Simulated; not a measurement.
# SO3: which input changes reach the field gradients?

Cell: a COD entry, its atoms then relaxed with PBE in this cell.

Space group P2_1/c (No. 14); a = 6.2000, b = 4.0600, c = 9.3100 Å, β = 109.83°.

| site | Wyckoff | site symmetry | x | y | z |
| --- | --- | --- | --- | --- | --- |
| S | 4e | 1 | 0.1794 | 0.0343 | 0.2932 |
| O5 | 4e | 1 | 0.0035 | 0.2843 | 0.1675 |
| O9 | 4e | 1 | 0.2852 | 0.2029 | 0.4333 |
| O13 | 4e | 1 | 0.2944 | 0.8654 | 0.2066 |

One atom of each set is listed.

Reference run. All values are calculated (DFT, PBE, plane waves and PAW, scalar-relativistic, 420 eV cutoff, Γ-centred 3×5×2 k-points, Fermi–Dirac smearing 0.02 eV), not measured.

It gives V_zz (10²¹ V/m²) O5 17.02 (η 0.70), S -9.55 (η 0.40), among others. Each of these runs changes the input as listed (caps on SCF iterations aside):

A. scf.eigensolver.kind: not typed → davidson; basis.precision: not typed → f64
B. basis.ecutwfc: not typed → 250 eV

Task: How does each run end, and how far do the gradients move?

Result: 

```tsv
run	O5 V_zz (η)	S V_zz (η)	largest change of a gradient tensor, all atoms	note
A	17.02 (0.70)	-9.55 (0.40)	0.00	converged
B	15.17 (0.71)	-8.72 (0.41)	1.85	converged; cutoff below the recommended one
```

Run B moves them most, on O5 (V_zz from 17.02 to 15.17).

Run times: 3 timed runs behind this (inputs of 16 atoms) took 5.4 to 34 s of wall time each, on one thread of Intel Xeon 6975P-C (Granite Rapids). Launch command: `dft run input.yaml --threads 1 --pin off --max-ram 3072MiB --backend cpu --events-out ev --progress --plain --runs-dir out`. The hosts were shared, and the program was a development build.
